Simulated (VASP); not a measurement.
Input of a VASP 6.6.1 run:

Contents of INCAR:

```
  PREC = Accurate
  ENCUT = 600
  EDIFF = 1E-7
  ISMEAR = -5
  SIGMA = 0.1
  LREAL = F
  LASPH = T
  NELM = 100
  ALGO = VeryFast
  ISIF = 3
  LWAVE = F
  LCHARG = F
  GGA = CA
  IBRION = 2
  NSW = 40
  EDIFFG = -0.02
```

KPOINTS

```
Automatic mesh
0
Gamma
  8 8 4
```

The input POSCAR:

```
AlAs
1.0
    4.0041830000     -0.0291560000     -0.0053060000
   -2.0273410000      3.4550490000      0.0838130000
   -0.0087210000      0.1540170000      6.6279830000
As Al
2 2
Cartesian
    1.9860413606      1.2670593649      5.8259865289
   -0.0201061398      2.3514525318      2.5417013623
    1.9893085438      1.2093593602      3.3429187457
   -0.0168389566      2.2937525271      0.0586335791
```

Potentials or basis: VASP PAW LDA potentials, release 64 (As, Al).

The run is started by

```sh
$ cat potpaw_LDA.64/As/POTCAR potpaw_LDA.64/Al/POTCAR > POTCAR
$ mpirun -np 1 vasp_std > vasp.out
```

(1) Predict the relaxed volume.

(2) Predict the relaxed cell.

(3) Estimate the space group after relaxing (to 0.05 Å).

(4) Estimate the band gap on the k mesh.

## Answers

(1) 22.40 Å³/atom.

(2) a = 3.979 Å, b = 3.978 Å, c = 6.538 Å, α = 89.97°, β = 89.98°, γ = 120.02°.

(3) P6_3mc (No. 186).

(4) 1.63 eV, indirect (least direct gap 1.72 eV).

The LDA cell relaxation behind this (4 atoms in its input) took 3.9 min (wall time) on one MPI rank of Intel Xeon 6975P-C (Granite Rapids). The host was shared with other jobs.
